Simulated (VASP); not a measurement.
TaCuN2 under changes of volume

One of the cells (12.129 Å³/atom); the others are scaled copies at fixed shape and fractional positions:

```xyz
4
Lattice="1.5575 0.8992 5.7737 -1.5575 0.8992 5.7737 0.0000 -1.7984 5.7737" Properties=species:S:1:pos:R:3 pbc="T T T"
Ta    0.0000    0.0000    8.6605
Cu    0.0000    0.0000    0.0000
N     0.0000    0.0000   15.2598
N     0.0000    0.0000    2.0612
```

* Program: VASP 6.6.1
* Functional: PBE
* Potentials or basis: VASP PAW PBE potentials, release 64 (Ta_pv, Cu, N)
* Cutoff: 520 eV
* k mesh: 10 × 10 × 10
* Occupations: fermi-dirac, width 0.05 eV
* Spin: no spin polarisation

```tsv
volume (Å³/atom)	energy over the lowest point (meV/atom)	pressure (GPa)	largest force (eV/Å)
11.634	?	?	?
11.881	159.90	38.2	7.596
12.129	105.97	31.5	7.109
12.624	26.88	19.8	6.217
12.872	0.00	14.8	5.809
```

Task: What does the run at 11.634 Å³/atom give?

Result: Energy over the lowest point 224.74 meV/atom; pressure 45.5 GPa; largest force 8.113 eV/Å.

Worked out: A Birch-Murnaghan fit of order 2 (a polynomial in V^(-2/3)) to the other rows has no minimum within the range. It gives 224.45 meV/atom at 11.634 Å³/atom, against the run's 224.74, and -dE/dV = 45.6 GPa, against 45.5.

Energies are extrapolated to zero smearing.

Caveats: forces of over 1 eV/Å show positions far from the minimum, so gaps and moduli don't describe the material at rest.

Cost: 5 timed runs behind this (PBE equation of state; inputs of 4 atoms) took 6.6 to 8.3 min of wall time each (median 7.8 min), on one MPI rank of Intel Xeon Platinum 8488C (Sapphire Rapids). Launch command: `mpirun -np 1 vasp_std > vasp.out`. The hosts were shared with other jobs, which can slow a run.
